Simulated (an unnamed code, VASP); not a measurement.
# Zr: VASP beside the unnamed code

```
Zr
1.0
     3.23200    0.00000    0.00000
    -1.61600    2.79899    0.00000
     0.00000    0.00000    5.14700
Zr
2
Direct
  0.33465 0.67413 0.25390
  0.66535 0.32587 0.74610
```

Change from the starting cell: pressure_gpa = 0; atom 2 moved 0.06 Å.

Alike in both runs: task relaxation of cell and atoms; functional PBEsol; k mesh 9 × 9 × 5; occupations fermi-dirac, width 0.05 eV; no spin polarisation.

```csv
,VASP,unnamed code
version,VASP 6.6.1,unnamed code
potentials or method,"VASP PAW PBE potentials, release 64 (Zr_sv)",unnamed-code PAW
plane-wave cutoff (eV),600,420
valence electrons in the cell,24,24
```

|  | VASP | unnamed code | unnamed code less VASP |
| --- | --- | --- | --- |
| gap on the k mesh at the Fermi level, each at its own relaxed structure (eV) | none | none | - |
| relaxed volume (Å³/atom) | 22.49 | 22.47 | -0.014 |
| relaxed cell length with the largest relative difference (Å) | 3.174 | 3.182 | +0.0084 |
| energy change over the relaxation (meV/atom) | -10 | -11 | -0.5 |

A gap of «none» marks a metal or a gap that the smearing closes.

Caveats: the PAW data sets were made with another functional, which shifts forces and pressure a little (VASP); the plane-wave basis is chosen anew once the cell has moved, so the energies of steps on either side of that aren't comparable (unnamed code); the PAW data sets come from PBE, with cores solved anew for the run's functional, which leaves a small shift of forces and pressure (unnamed code).

Time and hardware:

|  | VASP | unnamed code |
| --- | --- | --- |
| wall time | not given | 19 s |
| run on | 1 core | 2 threads |
| processor | Intel Xeon 6975P-C (Granite Rapids) | Arm Neoverse V2 |
| launch command | `mpirun -np 1 vasp_std > vasp.out` | `dft run input.yaml --threads 2 --pin off --max-ram 5632MiB --backend cpu --events-out ev --progress --plain --runs-dir out` |

Each run was timed once on a host shared with other jobs, which can slow it. The unnamed code's time covers its whole relaxation, of 5 steps. The unnamed code was a development build. These times show the scale of the cost.
